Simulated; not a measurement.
## ThAs: what relativity and spin–orbit coupling change

```
CELL_PARAMETERS angstrom
0.00000 2.98600 2.98600
2.98600 0.00000 2.98600
2.98600 2.98600 0.00000
ATOMIC_POSITIONS crystal
Th 0.00000 0.00000 0.00000
As 0.50000 0.50000 0.50000
```

Atoms are numbered in the order listed.

The cell is COD entry 9008741, as deposited and not checked against the literature; nothing was relaxed.

One fixed cell is solved with PBE by full-potential LAPW under different relativistic treatments. Pressure is positive in compression.

Settings: a Γ-centred 11×11×11 k mesh, Fermi–Dirac smearing of 0.08 eV, basis error target 1 meV/atom, no spin polarisation.

```json
{"setting": "scalar-relativistic", "P (GPa)": "2.10"}
{"setting": "non-relativistic", "P (GPa)": "?"}
{"setting": "with spin–orbit coupling", "P (GPa)": "?"}
{"setting": "scalar-relativistic, point nuclei", "P (GPa)": "2.09"}
```

(1) Give the missing entry: row "with spin–orbit coupling", column "P (GPa)".

(2) Fill in "P (GPa)" for the row "non-relativistic".

## Answers

(1) 1.92.

(2) 9.35.

Run times: 4 timed runs behind this (inputs of 2 atoms) took 10 s to 1.9 min of wall time each, on one thread of AMD EPYC 9R14 (Zen 4), where recorded. Some hosts were shared, and the program was a development build.
